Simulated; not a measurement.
**Coordination and ²⁷Al quadrupole coupling in LiAlSiO4**

Cell: a COD entry whose atoms were relaxed with PBE, the cell held.

Space group R3:H (No. 146); a = 13.5320, c = 9.0440 Å, γ = 120.00°.

```
site  Wyckoff  site symmetry       x       y       z
 Li1       9b              1  0.9832  0.1894  0.2494
 Li4       9b              1  0.0206  0.8104  0.7523
 Al7       9b              1  0.1368  0.4519  0.5842
Al10       9b              1  0.7916  0.9884  0.4175
Si13       9b              1  0.8629  0.5461  0.4168
Si16       9b              1  0.2086  0.0110  0.5834
 O19       9b              1  0.9144  0.1233  0.4415
 O22       9b              1  0.0977  0.8820  0.5673
 O25       9b              1  0.9321  0.1325  0.7407
 O28       9b              1  0.0675  0.8672  0.2435
 O31       9b              1  0.2302  0.7792  0.7324
 O34       9b              1  0.7620  0.2141  0.2778
 O37       9b              1  0.0023  0.3250  0.5841
 O40       9b              1  0.9883  0.6628  0.4164
```

One atom of each set is listed; the run and its k-mesh use a cell of 42 atoms with edges of 8.37, 8.37, 8.37 Å.

The numbers come from a DFT calculation (PBE, plane waves and PAW, scalar-relativistic, 420 eV cutoff, Γ-centred 4×4×4 k-points, Fermi–Dirac smearing 0.02 eV).

Q(²⁷Al) = 146.6 mb.

Task: Rank these Al sites by |C_Q|, smallest first.
A. Al7: 4 O at 1.76–1.78 Å
B. Al10: 4 O at 1.76–1.77 Å

Result: B (2.58 MHz, η = 0.95), A (2.98 MHz, η = 0.97).

Like point charges on the first shell alone (each adding as 1/d³) would give the same order.

Cost: the run behind this (42 atoms in its input) took 6.3 min on one thread of Arm Neoverse V2, with a peak memory of 1.4 GiB. The command was `dft run input.yaml --threads 1 --pin off --max-ram 3072MiB --backend cpu --events-out ev --progress --plain --runs-dir out`. The host was shared, and the program was a development build.
